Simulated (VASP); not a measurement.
# TiH2 (I4/mmm) in VASP: single point with PBEsol

Aim: the single point of TiH2 with PBEsol.

All numbers are computed with VASP 6.6.1; they aren't measurements. Logs are shortened: lines on timing, memory, paths and dates and some standing lists are left out, and cuts for length are marked.

## Step 1: The cell of the first run

Symmetry: I4/mmm, No. 139, tetragonal system. Conventional cell: a = 2.883 Å, b = 2.883 Å, c = 4.254 Å, α = 90.00°, β = 90.00°, γ = 90.00°. Ti (site symmetry 4/mmm) has 8 H at 1.79 Å as nearest neighbours. Around H (site symmetry -4m2) lie 4 Ti at 1.79 Å and 4 H at 2.04 Å.

## Step 2: Single point, PBEsol (strain -0.080 along x and y, -0.040 along z, atoms carried along)

INCAR reads:

```
PREC = Accurate ; ENCUT = 520
EDIFF = 1E-7 ; ISMEAR = 0
SIGMA = 0.15 ; LREAL = False
LASPH = True ; NELM = 100
ALGO = Fast ; ISIF = 2
LWAVE = False ; LCHARG = False
GGA = PS ; NBANDS = 14
```

KPOINTS reads:

```
Automatic mesh
0
Gamma
  18 18 18
```

POSCAR reads:

```
TiH2
1.0
    0.0000000000      2.0385360000      2.1271680000
    2.0385360000      0.0000000000      2.1271680000
    2.0385360000      2.0385360000      0.0000000000
Ti H
1 2
Direct
    0.0000000000      0.0000000000      0.0000000000
    0.2500000000      0.2500000000      0.2500000000
    0.7500000000      0.7500000000      0.7500000000
```

Potentials or basis: VASP PAW PBE potentials, release 64 (Ti_sv, H).

Run with:

```console
cat potpaw_PBE.64/Ti_sv/POTCAR potpaw_PBE.64/H/POTCAR > POTCAR
mpirun -np 1 vasp_std > vasp.out
```

OUTCAR:

```text
PREC = Accurate
   ENCUT = 520
   EDIFF = 1E-7
   ISMEAR = 0
   LREAL = False
   LASPH = True
   NELM = 100
   ISIF = 2
   GGA = PS

 ion  position               nearest neighbor table
   1  0.000  0.000  0.000-   3 1.79   2 1.79   3 1.79   3 1.79   2 1.79   2 1.79   3 1.79   2 1.79

   2  0.250  0.250  0.250-   1 1.79   1 1.79   1 1.79   1 1.79
   3  0.750  0.750  0.750-   1 1.79   1 1.79   1 1.79   1 1.79

  LATTYP: Found a body centered tetragonal cell.
 ALAT       =     2.8829252586
 C/A-ratio  =     1.4757011086

  Lattice vectors:

 A1 = (  -2.0385360000,   0.0000000000,   2.1271680000)
 A2 = (   2.0385360000,   0.0000000000,   2.1271680000)
 A3 = (   0.0000000000,   2.0385360000,  -2.1271680000)

Analysis of symmetry for initial positions (statically):
=====================================================================
 Subroutine PRICEL returns:
 Original cell was already a primitive cell.

 Routine SETGRP: Setting up the symmetry group for a
 body centered tetragonal supercell.

 Subroutine GETGRP returns: Found 16 space group operations
 (whereof 16 operations were pure point group operations)
 out of a pool of 16 trial point group operations.

The static configuration has the point symmetry D_4h.

Analysis of symmetry for dynamics (positions and initial velocities):
=====================================================================
 Subroutine PRICEL returns:
 Original cell was already a primitive cell.

 Routine SETGRP: Setting up the symmetry group for a
 body centered tetragonal supercell.

 Subroutine GETGRP returns: Found 16 space group operations
 (whereof 16 operations were pure point group operations)
 out of a pool of 16 trial point group operations.

The dynamic configuration has the point symmetry D_4h.

 Subroutine INISYM returns: Found 16 space group operations
 (whereof 16 operations are pure point group operations),
 and found     1 'primitive' translations

----------------------------------------------------------------------------------------

                                     Primitive cell

  volume of cell :      17.6794

  direct lattice vectors                    reciprocal lattice vectors
     0.000000000  2.038536000  2.127168000    -0.245274059  0.245274059  0.235054307
     2.038536000  0.000000000  2.127168000     0.245274059 -0.245274059  0.235054307
     2.038536000  2.038536000  0.000000000     0.245274059  0.245274059 -0.235054307

  length of vectors
     2.946264198  2.946264198  2.882925259     0.419009852  0.419009852  0.419009852

  position of ions in fractional coordinates (direct lattice)
     0.000000000  0.000000000  0.000000000
     0.250000000  0.250000000  0.250000000
     0.750000000  0.750000000  0.750000000

  ion indices of the primitive-cell ions
   primitive index   ion index
                 1           1
                 2           2
                 3           3

----------------------------------------------------------------------------------------

 KPOINTS: Automatic mesh

Automatic generation of k-mesh.
 Grid dimensions read from file:
 generate k-points for:   18   18   18

 Generating k-lattice:

  Cartesian coordinates                     Fractional coordinates (reciprocal lattice)
    -0.013626337  0.013626337  0.013058573     0.055555556  0.000000000  0.000000000
     0.013626337 -0.013626337  0.013058573     0.000000000  0.055555556  0.000000000
     0.013626337  0.013626337 -0.013058573    -0.000000000 -0.000000000  0.055555556

  Length of vectors
     0.023278325  0.023278325  0.023278325

  Shift w.r.t. Gamma in fractional coordinates (k-lattice)
     0.000000000  0.000000000  0.000000000

 Subroutine IBZKPT returns following result:
 ===========================================

 Found    480 irreducible k-points:

 Following reciprocal coordinates:
            Coordinates               Weight
  0.000000  0.000000  0.000000      1.000000
  0.055556 -0.000000  0.000000      8.000000
  0.111111 -0.000000  0.000000      8.000000
  0.166667  0.000000  0.000000      8.000000
  0.222222 -0.000000  0.000000      8.000000
  0.277778  0.000000  0.000000      8.000000
[... 16 lines left out ...]
 -0.277778  0.055556  0.000000      8.000000
 -0.222222  0.055556  0.000000      8.000000
 [... further k-points ...]
   k-points           NKPTS =    480   k-points in BZ     NKDIM =    480   number of bands    NBANDS=     14
   number of dos      NEDOS =    301   number of ions     NIONS =      3
   total plane-waves  NPLWV =  13824
   dimension x,y,z NGX =    24 NGY =   24 NGZ =   24
   dimension x,y,z NGXF=    48 NGYF=   48 NGZF=   48
   ions per type =               1   2
   NGX,Y,Z   is equivalent  to a cutoff of  13.54, 13.54, 13.84 a.u.
   NGXF,Y,Z  is equivalent  to a cutoff of  27.08, 27.08, 27.68 a.u.
 SYSTEM =  unknown system
   PREC   = accura    normal or accurate (medium, high low for compatibility)
   ISTART =      0    job   : 0-new  1-cont  2-samecut
   ICHARG =      2    charge: 1-file 2-atom 10-const
   ISPIN  =      1    spin polarized calculation?
   LNONCOLLINEAR =      F non collinear calculations
   LSORBIT =      F    spin-orbit coupling
   LASPH  =      T    aspherical Exc in radial PAW
   ENCUT  =  520.0 eV  38.22 Ry    6.18 a.u.   5.48  5.48  5.36*2*pi/ulx,y,z
   NELM   =    100;   NELMIN=  2; NELMDL= -5     # of ELM steps
   EDIFF  = 0.1E-06   stopping-criterion for ELM
   LREAL  =      F    real-space projection
   EDIFFG = 0.1E-05   stopping-criterion for IOM
   NSW    =      0    number of steps for IOM
   IBRION =     -1    ionic relax: 0-MD 1-quasi-New 2-CG
   NFREE  =      0    steps in history (QN), initial steepest desc. (CG)
   ISIF   =      2    stress and relaxation
   ISYM   =      2    0-nonsym 1-usesym 2-fastsym
   POTIM  = 0.5000    time-step for ionic-motion
   TEBEG  =    0.0;   TEEND  =   0.0 temperature during run
   PSTRESS=    0.0 pullay stress
   NELECT =      14.0000    total number of electrons
   NUPDOWN=      -1.0000    fix difference up-down
   EMIN   =  10.00;   EMAX   =-10.00  energy-range for DOS
   EFERMI =   0.00;   METHOD = LEGACY
   ISMEAR =     0;   SIGMA  =   0.15  broadening in eV -4-tet -1-fermi 0-gaus
   EFERMI_NEDOS =   21; number of points for ismear=-14 and -15
   IALGO  =     68    algorithm
   IMIX   =      4    mixing-type and parameters
     AMIX     =   0.40;   BMIX     =  1.00
     AMIX_MAG =   1.60;   BMIX_MAG =  1.00
  volume/ion in A,a.u.               =       5.89        39.77
  Fermi-wavevector in a.u.,A,eV,Ry     =   1.514589  2.862157 31.211470  2.293978
  Thomas-Fermi vector in A             =   2.624226
   LORBIT       =      0    0 simple, 1 ext, 2 COOP (PROOUT), +10 PAW based schemes
   GGA     = PS    functional components
   LHFCALC =     F    Hartree Fock is set to
   AEXX    =    0.0000 exact exchange contribution
   IVDW    =     0    specifies the selected vdW correction
   LEPSILON=     F    determine dielectric tensor
   LRPA    =     F    only Hartree local field effects (RPA)
 non-spin polarized calculation
 RMM-DIIS sequential band-by-band and
 Gauss-broadening in eV      SIGMA  =   0.15
  energy-cutoff  :      520.00
  volume of cell :       17.68
 maximum number of plane-waves:       498
 NGX is ok and might be reduce to    24
   NGX = 11   NGY = 11   NGZ = 11

 number of electron      13.9999999 magnetization

 Free energy of the ion-electron system (eV)
  ---------------------------------------------------
  ext. energy  EPLUGINS =         0.00000000
  ---------------------------------------------------
  free energy    TOTEN  =       -16.32537985 eV

  energy without entropy =      -16.31098059  energy(sigma->0) =      -16.31818022

 E-fermi :   9.7607     XC(G=0): -12.7019

 val. band max:        9.7567343325   @ k =   0.5000   0.0000   0.1111
 cond. band min:       9.7632385542   @ k =  -0.1111   0.0556   0.0000
 fundamental gap:      0.0065042218
 Fermi energy:         9.7607436614

 k-point     1 :       0.0000    0.0000    0.0000
  band No.  band energies     occupation
      1     -46.8936      2.00000
      2     -22.9295      2.00000
      3     -22.8901      2.00000
      4     -22.8901      2.00000
      5      -1.7094      2.00000
      6       9.2520      2.00000
      7       9.5205      1.97649
      8       9.5205      1.97649
      9      10.7821      0.00000
     10      11.5174      0.00000
     11      11.9780      0.00000
     12      25.9894      0.00000
     13      26.6787      0.00000
     14      27.8503      0.00000

 k-point     2 :       0.0556   -0.0000    0.0000
  band No.  band energies     occupation
      1     -46.8894      2.00000
      2     -22.9430      2.00000
      3     -22.9063      2.00000
      4     -22.8924      2.00000
      5      -1.6140      2.00000
      6       8.7026      2.00000
      7       9.3881      1.99956
      8       9.5626      1.93828
      9      11.4932      0.00000
     10      11.5816      0.00000
     11      11.9435      0.00000
     12      24.9151      0.00000
     13      27.0247      0.00000
     14      27.9219      0.00000

 k-point     3 :       0.1111   -0.0000    0.0000
  band No.  band energies     occupation
      1     -46.8771      2.00000
      2     -23.0068      2.00000
      3     -22.9273      2.00000
      4     -22.8992      2.00000
      5      -1.3359      2.00000
      6       7.6786      2.00000
      7       9.4839      1.99095
      8       9.6778      1.56566
      9      11.4423      0.00000
     10      11.8569      0.00000
     11      12.8317      0.00000
     12      23.4895      0.00000
     13      27.3122      0.00000
     14      28.1007      0.00000

 k-point     4 :       0.1667    0.0000    0.0000
  band No.  band energies     occupation
      1     -46.8584      2.00000
      2     -23.1172      2.00000
      3     -22.9452      2.00000
      4     -22.9095      2.00000
      5      -0.8993      2.00000
      6       6.7320      2.00000
      7       9.6063      1.85458
      8       9.8296      0.51646
      9      11.4256      0.00000
     10      11.7690      0.00000
     11      14.0849      0.00000
     12      22.1203      0.00000
     13      27.1793      0.00000
     14      27.7347      0.00000

 k-point     5 :       0.2222   -0.0000    0.0000
  band No.  band energies     occupation
      1     -46.8353      2.00000
      2     -23.2524      2.00000
      3     -22.9650      2.00000
      4     -22.9221      2.00000
      5      -0.3462      2.00000
      6       5.9313      2.00000
      7       9.6738      1.58743
      8       9.9528      0.07024
      9      11.5279      0.00000
     10      11.7582      0.00000
     11      15.1916      0.00000
[... 276 lines left out ...]
 k-point    22 :      -0.3333    0.0556    0.0000
  band No.  band energies     occupation
      1     -46.7772      2.00000
      2     -23.5636      2.00000
      3     -23.0353      2.00000
      4     -22.9463      2.00000
      5       1.1002      2.00000
      6       4.6946      2.00000
      7       9.4592      1.99553
      8       9.9626      0.05708
      9      12.0212      0.00000
     10      12.5686      0.00000
     11      16.5340      0.00000
     12      18.5086      0.00000
     13      24.6307      0.00000
     14      26.1819      0.00000

 k-point    23 :      -0.2778    0.0556    0.0000
  band No.  band energies     occupation
      1     -46.7989      2.00000
      2     -23.4439      2.00000
      3     -23.0182      2.00000
      4     -22.9326      2.00000
      5       0.5618      2.00000
      6       5.0169      2.00000
      7       9.5793      1.91278
      8      10.0437      0.00764
      9      11.7034      0.00000
     10      12.2087      0.00000
     11      16.2971      0.00000
     12      19.4420      0.00000
     13      24.9798      0.00000
     14      26.3053      0.00000

 k-point    24 :      -0.2222    0.0556    0.0000
  band No.  band energies     occupation
      1     -46.8231      2.00000
      2     -23.3074      2.00000
      3     -22.9979      2.00000
      4     -22.9188      2.00000
      5      -0.0465      2.00000
      6       5.5541      2.00000
      7       9.6506      1.70100
      8      10.0458      0.00720
      9      11.5182      0.00000
     10      11.8873      0.00000
     11      15.6622      0.00000
     12      20.4955      0.00000
     13      25.5821      0.00000
     14      26.6617      0.00000

 [... further k-points ...]

------------------------ aborting loop because EDIFF is reached ----------------------------------------

  FORCE on cell =-STRESS in cart. coord.  units (eV):
  Direction    XX          YY          ZZ          XY          YZ          ZX
  --------------------------------------------------------------------------------------
  -------------------------------------------------------------------------------------
  Total        3.8228909      3.8228909      4.1037239      0.0000000      0.0000000      0.0000000
  in kB      346.4447029    346.4447029    371.8948430      0.0000000      0.0000000      0.0000000
  external PRESSURE =     354.9280829 kB  Pullay stress =       0.0000000 kB

 VOLUME and BASIS-vectors are now :
 -----------------------------------------------------------------------------
  energy-cutoff  :      520.00
  volume of cell :       17.68
      direct lattice vectors                 reciprocal lattice vectors
     0.000000000  2.038536000  2.127168000    -0.245274059  0.245274059  0.235054307
     2.038536000  0.000000000  2.127168000     0.245274059 -0.245274059  0.235054307
     2.038536000  2.038536000  0.000000000     0.245274059  0.245274059 -0.235054307

 POSITION                                       TOTAL-FORCE (eV/Angst)
 -----------------------------------------------------------------------------------
      0.00000      0.00000      0.00000         0.000000      0.000000      0.000000
      1.01927      1.01927      1.06358        -0.000000     -0.000000      0.000000
      3.05780      3.05780      3.19075         0.000000      0.000000     -0.000000
 -----------------------------------------------------------------------------------
    total drift:                               -0.000000      0.000000      0.000000

  FREE ENERGIE OF THE ION-ELECTRON SYSTEM (eV)
  ---------------------------------------------------
  free  energy   TOTEN  =       -16.3253798523 eV

  energy  without entropy=      -16.3109805870  energy(sigma->0) =      -16.31818022
```

It took 1.7 min on 1 thread of Intel Xeon Platinum 8375C at 2.90GHz (Ice Lake), shared host; peak memory 0.24 GiB.

Results:

| Item | Value |
| --- | --- |
| Free energy | -16.3254 eV |
| Pressure | 35.5 GPa |
| Band gap on the k mesh | none (metal or under the smearing width) |

Caveat: so large a pressure means that the cell lies far from this level's equilibrium, or that cutoff or potentials fall short; the potentials were made for another functional, which shifts forces and pressure.
